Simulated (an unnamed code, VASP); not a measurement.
# AlGa35N36 (Al_Ga): VASP beside the unnamed code

Aim: how closely do two programs agree when they are given the same cell, functional and k mesh? The cell is taken from a series of runs on this material, whose earlier steps may have relaxed, scaled, displaced or heated it; both programs get it as it stands.

Method: plane waves, with VASP 6.6.1 beside it; r2SCAN, in the unnamed code.

## (1) The structure

The cell holds 72 atoms: 35 Ga, 36 N and 1 Al. Cell: a = 9.550 Å, b = 9.550 Å, c = 10.368 Å, α = 90.0°, β = 90.0°, γ = 120.0°. It derives from GaN (GaN (P6_3mc)). Nearest the centre at fractional (0.444, 0.556, 0.500): Al72 at 0.01 Å, N52 at 1.89 Å, N40 at 1.90 Å, N55 at 1.90 Å, N56 at 1.90 Å, Ga18 at 3.17 Å, Ga22 at 3.17 Å, Ga7 at 3.17 Å.

As a file:

```xyz
72
Lattice="9.5498 0.0000 0.0000 -4.7749 8.2704 0.0000 0.0000 0.0000 10.3677" Properties=species:S:1:pos:R:3 pbc="T T T"
Ga    1.5898    0.9189    2.5876
Ga   -0.0031    1.8508    5.1780
Ga    1.5903    0.9195    7.7713
Ga   -0.0057    1.8464   10.3635
Ga    0.0017    3.6783    2.5973
Ga   -1.5901    4.6008    5.1784
Ga    0.0050    3.6797    7.7617
Ga   -1.5953    4.5990   10.3632
Ga   -1.5934    6.4326    2.5875
Ga   -3.1894    7.3578    5.1799
Ga   -1.5928    6.4329    7.7714
Ga   -3.1895    7.3573   10.3631
Ga    4.7738    0.9190    2.5877
Ga    3.1752    1.8495    5.1782
Ga    4.7732    0.9191    7.7721
Ga    3.1776    1.8459   10.3635
Ga    3.1781    3.6777    2.5971
Ga    3.1759    3.6795    7.7621
Ga    1.5860    4.6001   10.3626
Ga    1.5894    6.4275    2.5976
Ga   -0.0016    7.3502    5.1781
Ga    1.5901    6.4257    7.7613
Ga   -0.0039    7.3549   10.3633
Ga    7.9564    0.9187    2.5880
Ga    6.3607    1.8438    5.1813
Ga    7.9576    0.9187    7.7717
Ga    6.3608    1.8432   10.3635
Ga    6.3652    3.6754    2.5880
Ga    4.7626    4.6005    5.1786
Ga    6.3654    3.6763    7.7719
Ga    4.7668    4.5995   10.3635
Ga    4.7730    6.4323    2.5876
Ga    3.1728    7.3515    5.1780
Ga    4.7734    6.4326    7.7714
Ga    3.1749    7.3557   10.3635
N     1.5856    0.9250    4.5406
N    -0.0020    1.8408    1.9522
N     1.5858    0.9255    9.7259
N    -0.0014    1.8379    7.1320
N     0.0314    3.7056    4.5573
N    -1.5908    4.5930    1.9517
N    -0.0034    3.6828    9.7177
N    -1.5931    4.5950    7.1326
N    -1.5983    6.4390    4.5402
N    -3.1854    7.3512    1.9486
N    -1.5975    6.4377    9.7261
N    -3.1848    7.3517    7.1339
N     4.7690    0.9236    4.5421
N     3.1819    1.8407    1.9521
N     4.7686    0.9236    9.7266
N     3.1821    1.8380    7.1325
N     3.1418    3.7024    4.5580
N     1.5900    4.5940    1.9457
N     3.1752    3.6825    9.7179
N     1.5905    4.5946    7.0812
N     1.5843    6.3929    4.5575
N     0.0010    7.3499    1.9518
N     1.5858    6.4350    9.7173
N    -0.0015    7.3520    7.1324
N     7.9527    0.9243    4.5422
N     6.3651    1.8376    1.9494
N     7.9529    0.9243    9.7264
N     6.3654    1.8378    7.1346
N     6.3609    3.6824    4.5423
N     4.7706    4.5926    1.9521
N     6.3604    3.6817    9.7265
N     4.7737    4.5947    7.1326
N     4.7690    6.4390    4.5406
N     3.1783    7.3493    1.9522
N     4.7681    6.4381    9.7260
N     3.1820    7.3515    7.1320
Al    1.5875    4.5982    5.1764
```

## (2) VASP: single point, r2SCAN

With cell and atoms fixed, the geometry can't cause a difference; cores, projectors, grids and the points listed under the comparison can.

Lines of VASP's logs that name or quote its potential files are left out.

INCAR

```
SYSTEM = AlGa35N36
PREC = Accurate
ENCUT = 580
EDIFF = 1E-06
NELM = 120
ISMEAR = -1
SIGMA = 0.01
LREAL = Auto
ALGO = Normal
METAGGA = R2SCAN
LASPH = .TRUE.
NBANDS = 376
LORBIT = 11
LWAVE = .FALSE.
LCHARG = .FALSE.
ISIF = 2
ISYM = 0
GGA_COMPAT = .FALSE.
EFERMI = MIDGAP
LMIXTAU = .TRUE.
KPAR = 4
```

POSCAR

```
AlGa35N36
1.0
    9.5498176343      0.0000000000      0.0000000000
   -4.7749088171      8.2703846728      0.0000000000
    0.0000000000      0.0000000000     10.3676632292
Ga N Al
35 36 1
Direct
    0.2220314002      0.1111069062      0.2495822263
    0.1115609340      0.2237815163      0.4994356326
    0.2221170506      0.1111848478      0.7495674193
    0.1110335369      0.2232515796      0.9996024253
    0.2225545579      0.4447519423      0.2505218255
    0.1116482182      0.5563036812      0.4994795583
    0.2229833394      0.4449276011      0.7486423877
    0.1109903438      0.5560826402      0.9995662723
    0.2220471329      0.7777925706      0.2495744093
    0.1108587067      0.8896577139      0.4996231316
    0.2221184686      0.7778241453      0.7495840707
    0.1108192658      0.8896010290      0.9995587937
    0.5554438151      0.1111162504      0.2495965452
    0.4443077053      0.2236290655      0.4994604295
    0.5553858944      0.1111302908      0.7496491141
    0.4443357952      0.2231940507      0.9995983543
    0.5551345191      0.4446813419      0.2505032971
    0.5550109443      0.4449035246      0.7486859184
    0.4441810788      0.5562142438      0.9995144841
    0.5550147018      0.7771741359      0.2505470938
    0.4442025369      0.8887376799      0.4994423558
    0.5549822654      0.7769501528      0.7486065226
    0.4442475663      0.8893015852      0.9995789653
    0.8886841591      0.1110804683      0.2496203426
    0.7775310713      0.2229457668      0.4997600263
    0.8888130986      0.1110869200      0.7496094931
    0.7774978976      0.2228718072      0.9996003220
    0.8887259840      0.4443994985      0.2496202538
    0.7768414478      0.5562652469      0.4994931180
    0.8888072276      0.4445190910      0.7496252398
    0.7772162098      0.5561386153      0.9995978214
    0.8886760318      0.7777461730      0.2495866277
    0.7766829085      0.8888911960      0.4994371134
    0.8887396960      0.7777907006      0.7495840386
    0.7771579555      0.8894022747      0.9995982205
    0.2219536838      0.1118423621      0.4379539852
    0.1110791949      0.2225832850      0.1882962248
    0.2220089930      0.1119050982      0.9381027880
    0.1109647186      0.2222325914      0.6879088920
    0.2273191487      0.4480548402      0.4395689911
    0.1110910528      0.5553492899      0.1882480407
    0.2222913080      0.4452980524      0.9373069768
    0.1109749541      0.5555965366      0.6879668971
    0.2219148712      0.7785661690      0.4379191252
    0.1108796704      0.8888634873      0.1879468101
    0.2219205371      0.7784010472      0.9381189100
    0.1109651613      0.8889131083      0.6880885595
    0.5552117944      0.1116708699      0.4381062066
    0.4444667018      0.2225638174      0.1882863188
    0.5551762409      0.1116753728      0.9381713275
    0.4443270785      0.2222400203      0.6879542859
    0.5528256328      0.4476713659      0.4396396574
    0.4442400150      0.5554811894      0.1876722551
    0.5551218479      0.4452593767      0.9373252020
    0.4443169526      0.5555483328      0.6830076149
    0.5523922513      0.7729831234      0.4395884885
    0.4444551839      0.8886954552      0.1882555705
    0.5550925738      0.7780789424      0.9372721247
    0.4443187472      0.8889556296      0.6879478248
    0.8886457587      0.1117641399      0.4381133496
    0.7776097400      0.2221874223      0.1880307301
    0.8886608223      0.1117547603      0.9381459175
    0.7776510709      0.2222107555      0.6881555490
    0.8887019779      0.4452502357      0.4381206761
    0.7772035615      0.5553026414      0.1882864753
    0.8886097930      0.4451677530      0.9381553275
    0.7776538430      0.5555582840      0.6879633424
    0.8886623492      0.7785628337      0.4379541967
    0.7771256241      0.8886337465      0.1882955835
    0.8885130712      0.7784485362      0.9381062339
    0.7776503480      0.8889002852      0.6879114106
    0.4442280039      0.5559797826      0.4992866081
```

KPOINTS

```
Points of the shifted mesh
8
Reciprocal
 0.2500000000  0.2500000000  0.2500000000 1
 0.2500000000  0.2500000000  0.7500000000 1
 0.2500000000  0.7500000000  0.2500000000 1
 0.2500000000  0.7500000000  0.7500000000 1
 0.7500000000  0.2500000000  0.2500000000 1
 0.7500000000  0.2500000000  0.7500000000 1
 0.7500000000  0.7500000000  0.2500000000 1
 0.7500000000  0.7500000000  0.7500000000 1
```

PAW data sets: Ga_d, N and Al (PBE family, release 64).

Run with:

```sh
mpirun -np 8 vasp_std
```

Numbers of over 12 decimals in the logs are rounded to 6 here.

Log:

```text
[banner, memory and clock lines left out]
running    8 mpi-ranks, on    1 nodes
[...]
|                                                                             |
|           W    W    AA    RRRRR   N    N  II  N    N   GGGG   !!!           |
|           W    W   A  A   R    R  NN   N  II  NN   N  G    G  !!!           |
|           W    W  A    A  R    R  N N  N  II  N N  N  G       !!!           |
|           W WW W  AAAAAA  RRRRR   N  N N  II  N  N N  G  GGG   !            |
|           WW  WW  A    A  R   R   N   NN  II  N   NN  G    G                |
|           W    W  A    A  R    R  N    N  II  N    N   GGGG   !!!           |
|                                                                             |
|     For optimal performance we recommend to set                             |
|       NCORE = 2 up to number-of-cores-per-socket                            |
|     NCORE specifies how many cores store one orbital (NPAR=cpu/NCORE).      |
|     This setting can greatly improve the performance of VASP for DFT.       |
[...]
|               ----> ADVICE to this user running VASP <----                  |
|                                                                             |
|     You enforced a specific xc type in the INCAR file but a different       |
|     [... a line on the potential file left out ...]
|     I HOPE YOU KNOW WHAT YOU ARE DOING!                                     |
|                                                                             |

 LDA part: xc-table for (None), standard interpolation
 POSCAR, INCAR and KPOINTS ok, starting setup
[...]
entering main loop
       N       E                     dE             d eps       ncg     rms          rms(c)
DAV:   1     0.128732797350E+05    0.12873E+05   -0.24015E+05  6016   0.346E+03
DAV:   2     0.257551869235E+04   -0.10298E+05   -0.98055E+04  6016   0.100E+03
DAV:   3    -0.440813085593E+03   -0.30163E+04   -0.28218E+04  7056   0.350E+02
DAV:   4    -0.897831714478E+03   -0.45702E+03   -0.44369E+03  6400   0.134E+02
[...]
DAV:  31    -0.786138161978E+03   -0.43269E-05   -0.29402E-06  4848   0.437E-03    0.325E-03
DAV:  32    -0.786138163712E+03   -0.17343E-05   -0.45707E-07  3480   0.328E-03    0.262E-03
DAV:  33    -0.786138163484E+03    0.22819E-06   -0.31924E-07  3440   0.366E-03
   1 F= -.78613816E+03 E0= -.78613816E+03  d E =0.000000E+00
```

OUTCAR, selected parts (step 2):

```text
 POSITION                                       TOTAL-FORCE (eV/Angst)
 -----------------------------------------------------------------------------------
      1.58983      0.91890      2.58758        -0.002883      0.009519      0.006522
     -0.00315      1.85076      5.17798         0.007950      0.006211      0.003147
      1.59028      0.91954      7.77126        -0.003935      0.008015      0.007159
     -0.00566      1.84638     10.36354         0.009205     -0.006936      0.000919
      0.00171      3.67827      2.59733        -0.002577      0.002578      0.006747
     -1.59008      4.60085      5.17844         0.001597     -0.014383      0.007213
      0.00496      3.67972      7.76167         0.001835      0.006155      0.006194
     -1.59531      4.59902     10.36317         0.010810     -0.007580      0.001172
     -1.59338      6.43264      2.58750        -0.008868      0.007270      0.002872
     -3.18935      7.35781      5.17992         0.004958     -0.008504      0.009264
     -1.59285      6.43290      7.77144        -0.007510      0.006784      0.007695
     -3.18946      7.35734     10.36309         0.006653     -0.008830      0.001051
      4.77382      0.91897      2.58773        -0.008151      0.011092      0.004658
      3.17525      1.84950      5.17824         0.002611     -0.006249      0.010357
[...]
-----------------------------------------------------------------------------------
    total drift:                                0.014295     -0.017666     -0.258313

  FREE ENERGIE OF THE ION-ELECTRON SYSTEM (eV)
  ---------------------------------------------------
  free  energy   TOTEN  =      -786.1381634840 eV

  energy  without entropy=     -786.1381634840  energy(sigma->0) =     -786.13816348

[... 1 further part left out ...]
```

The run ends at a pressure of 0.64 GPa, with forces up to 0.10 eV/Å.

## (3) the unnamed code: single point, r2SCAN

The unnamed code runs on its PAW soft_1 files.

The same cell, functional, mesh and smearing now go to the unnamed code.

input.yaml

```yaml
crystal:
  checkpoint: "../q0.relax.run"
  host: checkpoint
basis:
  ecutwfc: 500
  xc_grid: 2
hamiltonian:
  xc: r2scan
  pseudopotentials: { kind: paw, paw: { folder: soft_1 } }
kpoints:
  mp_grid: { grid: [2, 2, 2], shift: [0.5, 0.5, 0.5] }
scf:
  occupations: { method: fermi_dirac, width: 0.01 }
  max_iter: 100
output:
  forces: true
  eigenvalues: true
  charged_corrections:
    epsilon: [5.83, 5.83, 6.02]
    static_epsilon: [10.1, 10.1, 11.19]
    defect_position: [0.444444, 0.555556, 0.499553]
  eigenstates: { localisation: true }
  populations: true
  band_densities: [{ bands: [v1, v1] }, { bands: [c1, c1] }]
  write_density: true
  write_potential: true
  volumetric_format: npy
checkpoint:
  read: "../q0.relax.run"
  write: "../q0.point.run"
  compress: false
  write_wavefunctions: false
  write_every: 100000
```

Run with:

```sh
dft run input.yaml --threads 4 --pin off --max-ram 15073MiB --backend cpu --events-out ev --progress --plain --runs-dir out
```

Log:

```text
crystal.checkpoint: the structure is that of <dir>, a `relax` run, at its step 4: its result, under r2scan at a charge of 0 e; 72 atoms read, 0 with a starting moment; crystal.structure_sha256 for this input is
Engine: dft, aarch64-unknown-linux-gnu
Pseudopotentials: kind: paw
Pseudopotential: Ga, paw, valence charge 13, recommended cutoff 500 eV (meta_gga), soft_1/Ga.paw
Pseudopotential: N, paw, valence charge 5, recommended cutoff 500 eV (meta_gga), soft_1/N.paw
Pseudopotential: Al, paw, valence charge 3, recommended cutoff 500 eV (meta_gga), soft_1/Al.paw
Functional definition: r2SCAN
  parameter k0 = 0.174
  parameter k1 = 0.065
  parameter a1 = 4.9479
  exchange = r2scan_x(k0 = k0, k1 = k1, a1 = a1)
  correlation = r2scan_c
Crystal: 72 atoms, lattice volume = 818.845 Å³
Basis set: ecut = 500 eV, 20899 PW (Γ), exchange–correlation on 144×144×160 points (8 copies of the dense FFT grid, shifted against one another)
Bands: 391, of which v1, the nominal top of the filled ones, is band 319 counted from 1 (318 counted from 0)
Symmetry: 1 space group operations
Space group: P1 (ITA 1), of the structure as read, at distance tolerance 9.4e-5 Å
k-points: 4 of 8 (time reversal used)
Non-local potential: Ga, projectors of the file, l = 0: 2, l = 1: 2, l = 2: 3, l = 3: 1
Non-local potential: N, projectors of the file, l = 0: 2, l = 1: 2, l = 2: 1
Non-local potential: Al, projectors of the file, l = 0: 2, l = 1: 2, l = 2: 1
PAW form: soft (Blöchl's): semilocal exchange-correlation on the pseudo side does not see the compensation charge
PAW frozen core: Ga, regenerated for the run's functional (the file was generated under x = pbe(κ = 0.804, μ = 0.219515), c = pbe(β = 0.066725))
PAW frozen core: N, regenerated for the run's functional (the file was generated under x = pbe(κ = 0.804, μ = 0.219515), c = pbe(β = 0.066725))
PAW frozen core: Al, regenerated for the run's functional (the file was generated under x = pbe(κ = 0.804, μ = 0.219515), c = pbe(β = 0.066725))
PAW one-centre angular grid: Ga, 590 points (default); XC on 160 Gauss nodes
PAW one-centre angular grid: N, 302 points (default); XC on 160 Gauss nodes
PAW one-centre angular grid: Al, 302 points (default); XC on 160 Gauss nodes
Initial density: read from a saved state, or passed on in memory by an earlier SCF of this step, an earlier step, the calling program or the single point that the run made first
Stability of the state it starts from, as read at its close in the unpolarized treatment: not read negative (Ritz values of 1 − χ₀K, real part plus size of imaginary part, from 1.1 to 1.3, by its mixing steps under no symmetry)
Initial wavefunctions: pseudopotential atomic-orbital guess — the wavefunctions supplied were not used: k-point sampling differs
Functional: x = r2scan, c = r2scan; τ floored in thin density (d = 2e-4 eV/Å³)
iter 1 solved again at ethr=4.35e-6 eV; its pass at ethr=3.10e-3 eV (dr2=2.78e-2 eV) is discarded
SCF iter   1: F=—  HF=-147102.133793 eV  |F-HF|=—  |Δ(HF+E_count)|=         —  Δρ=2.53e-3  dr2=2.88e-2  dr2_τ=2.23e-3  ethr=4.35e-6  ⟨swp⟩=3.5  Hψ=9134  notcnv=0
preconditioner: auto → Resta (q_TF=auto, 2.617 Å⁻¹)  ε∞=4.5  [insulator: Δε(μ)=3.374 eV  Ē_g=17.464 eV  σ=0.010 eV  W_gap=1.00  n_scr=236 (ndim 8)  ℏωp=32.8 eV  f_vac=0.009  D(μ)=0.00/eV (n_scr^D=0)  ε∞_Penn≈4.5]
SCF iter   2: F=—  HF=-147102.131228 eV  |F-HF|=—  |Δ(HF+E_count)|=   2.56e-3  Δρ=1.29e-3  dr2=5.14e-3  dr2_τ=4.70e-4  ethr=4.35e-6  ⟨swp⟩=2.0  Hψ=2282  notcnv=0
SCF iter   3: F=—  HF=-147102.132174 eV  |F-HF|=—  |Δ(HF+E_count)|=   9.46e-4  Δρ=4.24e-4  dr2=7.85e-4  dr2_τ=6.47e-5  ethr=8.06e-7  ⟨swp⟩=1.0  Hψ=1564  notcnv=0
SCF iter   4: F=—  HF=-147102.132417 eV  |F-HF|=—  |Δ(HF+E_count)|=   2.43e-4  Δρ=8.81e-5  dr2=4.94e-5  dr2_τ=1.40e-6  ethr=1.23e-7  ⟨swp⟩=2.0  Hψ=2696  notcnv=0
SCF iter   5: F=—  HF=-147102.132910 eV  |F-HF|=—  |Δ(HF+E_count)|=   4.93e-4  Δρ=4.64e-5  dr2=1.05e-5  dr2_τ=3.68e-7  ethr=7.75e-9  ⟨swp⟩=2.0  Hψ=2825  notcnv=0
SCF iter   6: F=—  HF=-147102.132916 eV  |F-HF|=—  |Δ(HF+E_count)|=   5.81e-6  Δρ=6.61e-6  dr2=3.48e-7  dr2_τ=2.37e-8  ethr=1.65e-9  ⟨swp⟩=2.0  Hψ=2840  notcnv=0
SCF iter   7: F=-147102.132916 eV  HF=-147102.132916 eV  |F-HF|=1.96e-8  |Δ(HF+E_count)|=   6.36e-8  Δρ=2.24e-6  dr2=3.74e-8  dr2_τ=4.86e-9  ethr=1.57e-11  ⟨swp⟩=7.2  Hψ=8594  notcnv=0
SCF 1 converged in 7 iterations: F = -147102.132916 eV  dr2 = 3.74e-8
  greatest PAW one-centre occupation: 0.994 electrons in one spin orbital (limit 2), on the Ga atom at site 12 (counted from 0), in its partial waves of l = 2
SCF converged after 7 iterations
Free energy (F): -147102.132916 eV
Harris-Foulkes:  -147102.132916 eV  (|F-HF|=1.96e-8)
Internal energy: -147102.132916 eV  (E = F + TS)
E sigma→0 (E₀):  -147102.132916 eV
Fermi energy:    10.941787 eV
--- Per-component energies (eV) ---
  E_band       = -548.261083
[...]
k-point 3: bands = [... 315 lower, 8.7917, 8.9367, 9.1613, 9.2578, 12.6261, 13.9870, 14.0930, 14.1899, ... 68 higher]
--- Löwdin populations: 72 sites ---
  site symbol       q [e]
     0     Ga     12.1503
     1     Ga     12.1522
     2      N      5.8194
     3      N      5.8185
     4     Ga     12.1499
     5     Ga     12.1500
     6      N      5.8190
     7      N      5.8195
     8     Ga     12.1529
     9     Ga     12.1518
    10      N      5.8782
    11      N      5.8186
    12     Ga     12.1522
    13     Ga     12.1499
    14      N      5.8183
    15      N      5.8195
    16     Ga     12.1502
    17     Ga     12.1490
    18      N      5.8195
    19      N      5.8192
    20     Ga     12.1499
    21     Ga     12.1500
    22      N      5.8191
    23      N      5.8191
[...]
64     Ga     12.1503
    65     Ga     12.1521
    66      N      5.8195
    67      N      5.8185
    68     Ga     12.1498
    69     Ga     12.1500
    70      N      5.8190
    71      N      5.8195
  spilling = 0.001802 (of n_electrons = 638.000000)
--- Band densities, each state counted as filled ---
  window                                       electrons  max residual (eV)  cut levels
  bands: [v1, v1]                               2.000000             3.4e-9           0
  bands: [c1, c1]                               2.000000             1.3e-4           0
```

Run time: 3.2 min. Hardware: 4 threads of Arm Neoverse V1, shared host; peak memory 7.1 GiB.

Reading the cycles: dr2 is the Hartree energy of the density residual (eV), the measure of convergence; HF is the Harris–Foulkes estimate of the energy, which meets the free energy F at convergence.

## (4) Comparison

Known differences besides the potentials themselves: VASP keeps PBE cores, the unnamed code makes them for the functional; the cutoff is 500 eV in the unnamed code and 580 eV in VASP (PREC = Accurate, projectors in real space). Total energies have different zeros and are not compared.

Both answers:

```tsv
quantity	unnamed code	VASP	difference
gap on the k mesh (eV)	3.368	3.360	+0.008
```

The largest component of a force difference here is 76 meV/Å. A gap on the mesh is an upper bound, since the band edges may lie between its points.

## (5) Results

| Quantity | Value |
| --- | --- |
| difference in gap on the k mesh (single point, r2SCAN) | 0.0085 eV |
| r.m.s. force difference (single point, r2SCAN) | 11 meV/Å |

In words: The r.m.s. force difference is 11 meV/Å (single point, r2SCAN), within the 12 meV/Å picked in this series as the mark of a large difference. How closely two codes agree says nothing of how well the functional describes the real material.

[Lines on the potential files, build, host, timing and source positions are cut from VASP's logs without a mark.]

[Logs are printed without paths, hosts, clocks, repeated set-up lines and the standing remarks that a program may print on its own settings, such as how far it seeks lower states.]

[Hosts, paths, dates, database ids (printed as entryN), source tags and the programs' standing remarks are cut or masked in the printed files.]

[VASP runs that did not converge can be left out without a line of their own.]
